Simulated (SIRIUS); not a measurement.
Input of a SIRIUS 7.12.0 run:

File sirius.json:

```json
{
  "control": {
    "processing_unit": "cpu",
    "std_evp_solver_name": "lapack",
    "gen_evp_solver_name": "lapack",
    "verbosity": 2,
    "print_forces": true,
    "ortho_rf": true,
    "use_second_variation": true,
    "rmt_max": 3.0,
    "num_bands_to_print": 24,
    "save_wf": true
  },
  "parameters": {
    "electronic_structure_method": "full_potential_lapwlo",
    "xc_functionals": ["XC_GGA_X_PBE_SOL", "XC_GGA_C_PBE_SOL"],
    "core_relativity": "dirac",
    "valence_relativity": "iora",
    "num_fv_states": 26,
    "smearing": "fermi_dirac",
    "smearing_width": 0.0018374661,
    "pw_cutoff": 20,
    "gk_cutoff": 3.67,
    "lmax_apw": 11,
    "lmax_rho": 8,
    "lmax_pot": 8,
    "num_mag_dims": 0,
    "auto_rmt": 0,
    "ngridk": [8, 8, 8],
    "shiftk": [0, 0, 0],
    "num_dft_iter": 80,
    "energy_tol": 1e-07,
    "density_tol": 1e-05,
    "use_symmetry": true
  },
  "settings": {"tol_ne": 1e-10},
  "iterative_solver": {"type": "exact"},
  "mixer": {"type": "anderson", "beta": 0.5, "max_history": 8},
  "unit_cell": {
    "lattice_vectors": [[6.0093290763, 0.0, 0.0], [0.0, 6.0093290763, 0.0], [0.0, 0.0, 6.0093290763]],
    "atom_types": ["Pd", "Ti"],
    "atom_files": {"Pd": "Pd.json", "Ti": "Ti.json"},
    "atoms": {"Pd": [[0.0, 0.0, 0.0]], "Ti": [[0.5, 0.5, 0.5]]}
  }
}
```

File Pd.json:

```json
{
  "name": "palladium",
  "symbol": "Pd",
  "number": 46,
  "mass": 106.42,
  "rmin": 1e-06,
  "rmt": 2.54,
  "nrmt": 800,
  "rinf": 14.72,
  "core": "1s2s2p3s3p3d",
  "valence": [
    {"basis": [{"enu": 0.11, "dme": 0, "n": 0, "auto": 0}, {"enu": 0.11, "dme": 1, "n": 0, "auto": 0}]},
    {"l": 0, "n": 1, "basis": [{"enu": 0.21, "dme": 0, "n": 0, "auto": 0}]},
    {"l": 1, "n": 2, "basis": [{"enu": 0.21, "dme": 0, "n": 0, "auto": 0}]},
    {"l": 2, "n": 3, "basis": [{"enu": 0.21, "dme": 0, "n": 0, "auto": 0}]},
    {"l": 3, "n": 4, "basis": [{"enu": 0.21, "dme": 0, "n": 0, "auto": 0}]}
  ],
  "lo": [
    {"l": 0, "basis": [{"enu": 0.21, "dme": 0, "n": 0, "auto": 0}, {"enu": 0.21, "dme": 1, "n": 0, "auto": 0}]},
    {"l": 0, "basis": [{"enu": -2.76, "dme": 0, "n": 4, "auto": 1}, {"enu": -2.76, "dme": 1, "n": 4, "auto": 1}]},
    {"l": 0, "basis": [{"enu": -2.76, "dme": 1, "n": 4, "auto": 1}, {"enu": 0.21, "dme": 0, "n": 0, "auto": 0}]},
    {"l": 0, "basis": [{"enu": 0.21, "dme": 0, "n": 0, "auto": 0}, {"enu": 2.69, "dme": 0, "n": 0, "auto": 0}]},
    {"l": 1, "basis": [{"enu": 0.21, "dme": 0, "n": 0, "auto": 0}, {"enu": 0.21, "dme": 1, "n": 0, "auto": 0}]},
    {
      "l": 1,
      "basis": [{"enu": -1.5149, "dme": 0, "n": 4, "auto": 1}, {"enu": -1.5149, "dme": 1, "n": 4, "auto": 1}]
    },
    {
      "l": 1,
      "basis": [{"enu": -1.5149, "dme": 1, "n": 4, "auto": 1}, {"enu": 0.21, "dme": 0, "n": 0, "auto": 0}]
    },
    {"l": 1, "basis": [{"enu": 0.21, "dme": 0, "n": 0, "auto": 0}, {"enu": 3.062, "dme": 0, "n": 0, "auto": 0}]},
    {"l": 2, "basis": [{"enu": 0.21, "dme": 0, "n": 0, "auto": 0}, {"enu": 0.21, "dme": 1, "n": 0, "auto": 0}]},
    {"l": 2, "basis": [{"enu": 0.21, "dme": 1, "n": 0, "auto": 0}, {"enu": 0.21, "dme": 2, "n": 0, "auto": 0}]},
    {"l": 2, "basis": [{"enu": 0.21, "dme": 0, "n": 0, "auto": 0}, {"enu": 2.628, "dme": 0, "n": 0, "auto": 0}]},
    {"l": 3, "basis": [{"enu": 0.21, "dme": 0, "n": 0, "auto": 0}, {"enu": 0.21, "dme": 1, "n": 0, "auto": 0}]},
    {"l": 3, "basis": [{"enu": 0.21, "dme": 0, "n": 0, "auto": 0}, {"enu": 2.907, "dme": 0, "n": 0, "auto": 0}]}
  ],
  "free_atom": [... radial grid and density of the free atom, the start of the SCF ...]
}
```

Ti.json

```json
{
  "name": "titanium",
  "symbol": "Ti",
  "number": 22,
  "mass": 47.867,
  "rmin": 1e-06,
  "rmt": 2.4,
  "nrmt": 800,
  "rinf": 17.51,
  "core": "1s2s2p",
  "valence": [
    {"basis": [{"enu": 0.11, "dme": 0, "n": 0, "auto": 0}, {"enu": 0.11, "dme": 1, "n": 0, "auto": 0}]},
    {"l": 0, "n": 1, "basis": [{"enu": 0.21, "dme": 0, "n": 0, "auto": 0}]},
    {"l": 1, "n": 2, "basis": [{"enu": 0.21, "dme": 0, "n": 0, "auto": 0}]},
    {"l": 2, "n": 3, "basis": [{"enu": 0.21, "dme": 0, "n": 0, "auto": 0}]},
    {"l": 3, "n": 4, "basis": [{"enu": 0.21, "dme": 0, "n": 0, "auto": 0}]}
  ],
  "lo": [
    {"l": 0, "basis": [{"enu": 0.21, "dme": 0, "n": 0, "auto": 0}, {"enu": 0.21, "dme": 1, "n": 0, "auto": 0}]},
    {
      "l": 0,
      "basis": [{"enu": -1.9103, "dme": 0, "n": 3, "auto": 1}, {"enu": -1.9103, "dme": 1, "n": 3, "auto": 1}]
    },
    {
      "l": 0,
      "basis": [{"enu": -1.9103, "dme": 1, "n": 3, "auto": 1}, {"enu": 0.21, "dme": 0, "n": 0, "auto": 0}]
    },
    {"l": 0, "basis": [{"enu": 0.21, "dme": 0, "n": 0, "auto": 0}, {"enu": 2.9878, "dme": 0, "n": 0, "auto": 0}]},
    {"l": 1, "basis": [{"enu": 0.21, "dme": 0, "n": 0, "auto": 0}, {"enu": 0.21, "dme": 1, "n": 0, "auto": 0}]},
    {
      "l": 1,
      "basis": [{"enu": -1.0503, "dme": 0, "n": 3, "auto": 1}, {"enu": -1.0503, "dme": 1, "n": 3, "auto": 1}]
    },
    {
      "l": 1,
      "basis": [{"enu": -1.0503, "dme": 1, "n": 3, "auto": 1}, {"enu": 0.21, "dme": 0, "n": 0, "auto": 0}]
    },
    {"l": 1, "basis": [{"enu": 0.21, "dme": 0, "n": 0, "auto": 0}, {"enu": 3.4044, "dme": 0, "n": 0, "auto": 0}]},
    {"l": 2, "basis": [{"enu": 0.21, "dme": 0, "n": 0, "auto": 0}, {"enu": 0.21, "dme": 1, "n": 0, "auto": 0}]},
    {"l": 2, "basis": [{"enu": 0.21, "dme": 1, "n": 0, "auto": 0}, {"enu": 0.21, "dme": 2, "n": 0, "auto": 0}]},
    {"l": 2, "basis": [{"enu": 0.21, "dme": 0, "n": 0, "auto": 0}, {"enu": 2.9183, "dme": 0, "n": 0, "auto": 0}]},
    {"l": 3, "basis": [{"enu": 0.21, "dme": 0, "n": 0, "auto": 0}, {"enu": 0.21, "dme": 1, "n": 0, "auto": 0}]},
    {"l": 3, "basis": [{"enu": 0.21, "dme": 0, "n": 0, "auto": 0}, {"enu": 3.2308, "dme": 0, "n": 0, "auto": 0}]}
  ],
  "free_atom": [... radial grid and density of the free atom, the start of the SCF ...]
}
```

sirius_start.json

```json
{
  "control": {
    "processing_unit": "cpu",
    "std_evp_solver_name": "lapack",
    "gen_evp_solver_name": "lapack",
    "verbosity": 1,
    "print_forces": false,
    "ortho_rf": true,
    "use_second_variation": true,
    "rmt_max": 3.0,
    "num_bands_to_print": 24,
    "save_wf": false
  },
  "parameters": {
    "electronic_structure_method": "full_potential_lapwlo",
    "xc_functionals": ["XC_LDA_X", "XC_LDA_C_PW"],
    "core_relativity": "dirac",
    "valence_relativity": "iora",
    "num_fv_states": 26,
    "smearing": "fermi_dirac",
    "smearing_width": 0.0055123983,
    "pw_cutoff": 20,
    "gk_cutoff": 2.93,
    "lmax_apw": 11,
    "lmax_rho": 8,
    "lmax_pot": 8,
    "num_mag_dims": 0,
    "auto_rmt": 0,
    "ngridk": [3, 3, 3],
    "shiftk": [0, 0, 0],
    "num_dft_iter": 30,
    "energy_tol": 0.01,
    "density_tol": 0.05,
    "use_symmetry": true
  },
  "settings": {"tol_ne": 1e-10},
  "iterative_solver": {"type": "exact"},
  "mixer": {"type": "anderson", "beta": 0.5, "max_history": 8},
  "unit_cell": {
    "lattice_vectors": [[6.0093290763, 0.0, 0.0], [0.0, 6.0093290763, 0.0], [0.0, 0.0, 6.0093290763]],
    "atom_types": ["Pd", "Ti"],
    "atom_files": {"Pd": "Pd.json", "Ti": "Ti.json"},
    "atoms": {"Pd": [[0.0, 0.0, 0.0]], "Ti": [[0.5, 0.5, 0.5]]}
  }
}
```

Potentials or basis: all-electron FP-LAPW, apw+lo standard.

Launch:

```sh
$ OMP_NUM_THREADS=1 sirius.scf --input=sirius_start.json --output=start.json
$ OMP_NUM_THREADS=1 sirius.scf --input=sirius.json --output=output.json --task=1
```

Predict the band gap on the k mesh.

none (metal or under the smearing width).

Time and hardware: the PBEsol single point behind this (2 atoms in its input) needed 84 s on one thread of Arm Neoverse V1. The host was shared, so the time is rough.
